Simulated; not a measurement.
# TaC: stress in a strained cell

TaC is deformed so: equal xx and yy strain of +2 %. What stress and forces result, by LAPW, PAW and all-electron datasets made for the crystal?

Method: DFT PBEsol, scalar-relativistic.

**1. Starting point**

The structure is cubic, space group Fm-3m (No. 225). The conventional cell has a = 4.454 Å, b = 4.454 Å, c = 4.454 Å, α = 90.00°, β = 90.00°, γ = 90.00°. Ta (site symmetry m-3m) has 6 C at 2.23 Å as nearest neighbours. C (site symmetry m-3m) has 6 Ta at 2.23 Å as nearest neighbours.

Coordinates:

```xyz
2
Lattice="0.0000 2.2270 2.2270 2.2270 0.0000 2.2270 2.2270 2.2270 0.0000" Properties=species:S:1:pos:R:3 pbc="T T T"
Ta    0.0000    0.0000    0.0000
C     2.2270    2.2270    2.2270
```

Atoms are numbered in the order of the input: Ta1, C2.

**2. After the deformation**

Space group Fm-3m before, I4/mmm after.

**3. LAPW, all electrons**

Input file input.yaml:

```yaml
crystal:
  lattice:
    - [0.0, 2.27154, 2.227]
    - [2.27154, 0.0, 2.227]
    - [2.27154, 2.27154, 0.0]
  atoms:
    - { symbol: Ta, position: [0.0, 0.0, 0.0] }
    - { symbol: C, position: [0.5, 0.5, 0.5] }
kpoints:
  mp_grid: { grid: [13, 13, 13] }
  band_path:
    path:
      - [0.0, 0.0, 0.0]
      - [0.0, 0.5, 0.5]
      - [0.25, 0.75, 0.5]
      - [0.0, 0.5, 0.0]
      - [0.0, 0.0, 0.0]
      - [0.5, 0.5, 0.0]
      - [0.38005, 0.61995, 0.0]
      - [-0.38005, 0.38005, 0.0]
      - [0.0, 0.0, 0.0]
    npoints: 5
scf:
  occupations: { method: fermi_dirac, width: 0.08 }
hamiltonian:
  xc: pbesol
  pseudopotentials: { kind: all_electron, lapw: { basis_error: 0.00025 } }
output:
  forces: true
  stress: true
  eigenvalues: true
```

On the command line:

```console
$ dft run input.yaml --threads 1 --pin off --max-ram 3072MiB --backend cpu --events-out ev --progress --plain --runs-dir out
```

**4. PAW on the default files**

Input file input.yaml:

```yaml
crystal:
  lattice:
    - [0.0, 2.27154, 2.227]
    - [2.27154, 0.0, 2.227]
    - [2.27154, 2.27154, 0.0]
  atoms:
    - { symbol: Ta, position: [0.0, 0.0, 0.0] }
    - { symbol: C, position: [0.5, 0.5, 0.5] }
kpoints:
  mp_grid: { grid: [13, 13, 13] }
scf:
  occupations: { method: fermi_dirac, width: 0.08 }
hamiltonian:
  xc: pbesol
  pseudopotentials: { kind: paw }
output:
  forces: true
  stress: true
  eigenvalues: true
  efg: { contact_densities: true }
```

**5. Datasets made for this crystal**

Changes to input.yaml since step 4:

```diff
@@ -14,3 +14,3 @@
   xc: pbesol
-  pseudopotentials: { kind: paw }
+  pseudopotentials: { kind: all_electron, datasets: crystal }
 output:
```

(Steps that only read results are left out.)

**Question.** What will these runs give? Wanted: pressure; largest shear or deviatoric stress.

The runs gave:

```
                                 quantity                                                 value
                                 pressure  LAPW -15.03, PAW -15.02, crystal datasets -15.03 GPa
largest shear or deviatoric stress (LAPW)                                              7.58 GPa
```

The largest part of the stress beyond the pressure is 7.58 GPa in size, in the zz component; the atoms are carried along and not relaxed. No run of the undeformed cell stands beside it, so the pressure holds what the given cell had before the change. PAW: stress within 0.07 GPa of LAPW. Crystal datasets: stress within 0.01 GPa of LAPW. Spin-orbit coupling is left out, though the cell holds Ta; in elements this heavy it can shift bands and gaps by tenths of an eV.

Timing: 3 timed runs behind this (inputs of 2 atoms) needed 3.8 to 54 s of wall time each, on one thread of Arm Neoverse V2. The hosts were shared, so the times are rough. The program was a development build.
